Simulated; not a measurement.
## TaNO: field gradients at two levels of theory

Cell: a structure deposited in the COD, ions relaxed with PBE at fixed cell.

Space group P2_1/c (No. 14); a = 4.9900, b = 5.0500, c = 5.2000 Å, β = 99.80°.

| site | Wyckoff | site symmetry | x | y | z |
| --- | --- | --- | --- | --- | --- |
| Ta | 4e | 1 | 0.2938 | 0.0456 | 0.2159 |
| N | 4e | 1 | 0.4428 | 0.7559 | 0.4798 |
| O | 4e | 1 | 0.0621 | 0.3258 | 0.3467 |

One atom of each set is listed.

First run. Method: Kohn–Sham DFT, PBE, plane waves and PAW, scalar-relativistic, 420 eV cutoff, Γ-centred 6×6×6 k-points, Fermi–Dirac smearing 0.02 eV.

```json
{"site": "Ta", "V_zz (10²¹ V/m²)": "-13.25", "η": "0.80"}
{"site": "N", "V_zz (10²¹ V/m²)": "1.12", "η": "0.48"}
{"site": "O", "V_zz (10²¹ V/m²)": "-2.94", "η": "0.87"}
```

Second run. The same atoms and settings, except that the functional is PBEsol.

(1) Given the first result, estimate the second.

Results:

(1) 

```csv
site,V_zz,η,change of V_zz
Ta,-13.26,0.78,-0.01
N,1.15,0.49,+0.03
O,-2.80,0.87,+0.14
```

The largest change of V_zz is on O, from -2.94 to -2.80. In per cent, |V_zz| changes by 0 on Ta, +3 on N, -5 on O (all sites that start above 0.5).

Without spin–orbit coupling the gradients at and beside Ta can be off by some per cent, at some sites by more.
For the first run: With these PAW files V_zz is typically within 2 to 3 % of all-electron values, but misses above 10 % occur on Ta.
For the second run: At this cell the PBEsol pressure is -5 GPa, so with PBEsol the cell would shrink if it were relaxed.

Time and hardware: of two timed runs behind this (inputs of 12 atoms), the shorter took 14 s of wall time and the longer 47 s, on 4 threads of Arm Neoverse V1. Launch command: `dft run input.yaml --threads 4 --pin off --max-ram 8192MiB --backend cpu --events-out ev --progress --plain --runs-dir out`. The hosts were shared, so the times are rough. The program was a development build.
